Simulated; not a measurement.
Set up this calculation, as the native input.

* Task: band structure
* Functional: r2SCAN
* Potentials or basis: all-electron LAPW, scalar-relativistic
* Cutoff: 516 eV (chosen from the basis error)
* Basis error allowed: 0.002 eV/atom
* k mesh: 6 × 6 × 4
* Occupations: fermi-dirac, width 0.05 eV
* Spin: no spin polarisation

The system is SiO2 (Cristobalite).

```xyz
12
Lattice="4.9820 0.0000 0.0000 0.0000 4.9820 0.0000 0.0000 0.0000 6.9630" Properties=species:S:1:pos:R:3 pbc="T T T"
Si    3.9805    1.0015    5.2222
Si    3.4925    3.4925    3.4815
Si    1.0015    3.9805    1.7408
Si    1.4895    1.4895    0.0000
O     0.5155    1.1951    5.7227
O     1.2959    3.0065    0.5004
O     4.4665    3.7869    2.2412
O     3.6861    1.9755    3.9819
O     3.0065    1.2959    6.4626
O     3.7869    4.4665    4.7218
O     1.9755    3.6861    2.9811
O     1.1951    0.5155    1.2403
```

These files were run (other wordings do the same):

input.yaml

```yaml
crystal:
  lattice:
    - [4.982, 0.0, 0.0]
    - [0.0, 4.982, 0.0]
    - [0.0, 0.0, 6.963]
  atoms:
    - { symbol: Si, position: [0.79897, 0.20103, 0.75] }
    - { symbol: Si, position: [0.70103, 0.70103, 0.5] }
    - { symbol: Si, position: [0.20103, 0.79897, 0.25] }
    - { symbol: Si, position: [0.29897, 0.29897, 0.0] }
    - { symbol: O, position: [0.10347, 0.23989, 0.82187] }
    - { symbol: O, position: [0.26011, 0.60347, 0.07187] }
    - { symbol: O, position: [0.89653, 0.76011, 0.32187] }
    - { symbol: O, position: [0.73989, 0.39653, 0.57187] }
    - { symbol: O, position: [0.60347, 0.26011, 0.92813] }
    - { symbol: O, position: [0.76011, 0.89653, 0.67813] }
    - { symbol: O, position: [0.39653, 0.73989, 0.42813] }
    - { symbol: O, position: [0.23989, 0.10347, 0.17813] }
kpoints:
  mp_grid: { grid: [6, 6, 4] }
  band_path:
    path:
      - [0.0, 0.0, 0.0]
      - [0.0, 0.5, 0.0]
      - [0.5, 0.5, 0.0]
      - [0.0, 0.0, 0.0]
      - [0.0, 0.0, 0.5]
      - [0.0, 0.5, 0.5]
      - [0.5, 0.5, 0.5]
      - [0.0, 0.0, 0.5]
    npoints: 12
scf:
  occupations: { method: fermi_dirac, width: 0.05 }
hamiltonian:
  xc: r2scan
  pseudopotentials: { kind: all_electron, lapw: { basis_error: 0.002 } }
output:
  forces: true
  stress: true
  eigenvalues: true
```

Potentials or basis: all-electron LAPW, scalar-relativistic.

Command:

```console
$ dft run input.yaml --threads 8 --pin off --max-ram 24576MiB --backend cpu --events-out ev --progress --plain --runs-dir out
```

Results of the run:

- Pressure: 1.7 GPa
- Largest force: 0.185 eV/Å
- Band gap on the k mesh: 6.37 eV, direct
- Band gap along the path: 6.37 eV, direct

Caveat: the cell was measured hot, at 340 K.

Wall time 60 s on 8 threads of Intel(R) Xeon(R) Platinum 8559C (Emerald Rapids), on a shared host, peak memory 2.4 GiB.
